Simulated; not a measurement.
The system is CuPd (Skaergaardite).

```
Pd Cu
1.0
     2.98800    0.00000    0.00000
     0.00000    2.98800    0.00000
     0.00000    0.00000    2.98800
Pd Cu
1 1
Direct
  0.50000 0.50000 0.50000
  0.00000 0.00000 0.00000
```

- Program: an electronic-structure code
- Task: relaxation of cell and atoms
- Functional: PBEsol
- Dispersion: D3(BJ)-ATM
- Potentials or basis: built-in PAW
- Cutoff: 420 eV (not typed: the program's choice for these potentials)
- k mesh: 9 × 9 × 9
- Occupations: fermi-dirac, width 0.05 eV
- Spin: no spin polarisation

At the start: volume 13.34 Å³/atom.

Problem. How do energy, volume and symmetry change on relaxing?

Solution. It ends after 4 steps and the volume is 12.66 Å³/atom (-5.1 %); space group Pm-3m (No. 221, to 0.05 Å).

The path:
| step | energy change (eV) | largest force (eV/Å) | volume (Å³) |
| --- | --- | --- | --- |
| 1 | 0.0000 | 0.0000 | 26.68 |
| 2 | -0.0425 | 0.0000 | 25.26 |
| 3 | -0.0425 | 0.0000 | 25.32 |
| 4 | -0.0417 | 0.0000 | 25.32 |

Final structure:
```
Pd Cu
1.0
     2.93638    0.00000    0.00000
     0.00000    2.93638    0.00000
     0.00000    0.00000    2.93638
Pd Cu
1 1
Direct
  0.50000 0.50000 0.50000
  0.00000 0.00000 0.00000
```

Caveat: the plane-wave basis is chosen anew once the cell has moved, so the energies of steps on either side of that aren't comparable; pairwise dispersion overbinds metals, which lowers pressure and volume; the PAW data sets come from PBE, with cores solved anew for the run's functional, which leaves a small shift of forces and pressure.

Run time: the run behind this (2 atoms in its input) needed 2.6 s of wall time on 2 threads of Intel Xeon 6975P-C (Granite Rapids), with a peak memory of 0.35 GiB. The command was `dft run input.yaml --threads 2 --pin off --max-ram 5632MiB --backend cpu --events-out ev --progress --plain --runs-dir out`. The host was shared, so the time is rough. The program was a development build.
